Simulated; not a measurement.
## CuPd under changes of volume

One of the cells (13.961 Å³/atom); the others are scaled copies at fixed shape and fractional positions:

```xyz
2
Lattice="1.5173 -2.1970 0.0000 1.5173 2.1970 0.0000 0.0000 0.0000 4.1880" Properties=species:S:1:pos:R:3 pbc="T T T"
Pd    1.5173    0.0000    2.0940
Cu    0.0000    0.0000    0.0000
```

The cell comes from a database or a generator and needn't be the stable form of this composition.

| Property | Result |
| --- | --- |
| Program | unnamed code |
| Functional | HSE06 |
| Potentials or basis | built-in PAW |
| Cutoff | 420 eV (not typed: the program's choice for these potentials) |
| k mesh | 6 × 6 × 4 |
| Occupations | fermi-dirac, width 0.05 eV |
| Spin | no spin polarisation |

| volume (Å³/atom) | energy over the lowest point (meV/atom) | pressure (GPa) |
| --- | --- | --- |
| 13.123 | ? | ? |
| 13.402 | 3.86 | 3.9 |
| 13.682 | 0.00 | 0.6 |
| 13.961 | 1.58 | -2.3 |
| 14.240 | 7.84 | -4.8 |
| 14.519 | 18.17 | -7.0 |
| 14.798 | 32.11 | -8.9 |

Task: What does the run at 13.123 Å³/atom give?

Result: Energy over the lowest point 13.83 meV/atom; pressure 7.7 GPa.

Worked out: A Birch-Murnaghan fit of order 3 (a polynomial in V^(-2/3)) to the other rows has its minimum at 13.73 Å³/atom with B0 = V·E''(V) = 148 GPa and B' = 5.7 at fixed shape and positions, which overstates the stiffness. It gives 13.86 meV/atom at 13.123 Å³/atom, against the run's 13.83, and -dE/dV = 7.7 GPa, against 7.7.

Energies are extrapolated to zero smearing.

Caveats: all runs use coarse meshes; the PAW data sets come from PBE, with cores solved anew for the run's functional, which leaves a small shift of forces and pressure; the thresholds are loose for stress.

Run times: 7 timed runs behind this (HSE06 single point; inputs of 2 atoms) took 20 to 37 s of wall time each (median 27 s), on one NVIDIA H100 GPU, with 2 threads of AMD EPYC 7R13 (Zen 3). The hosts were shared, and the program was a development build.
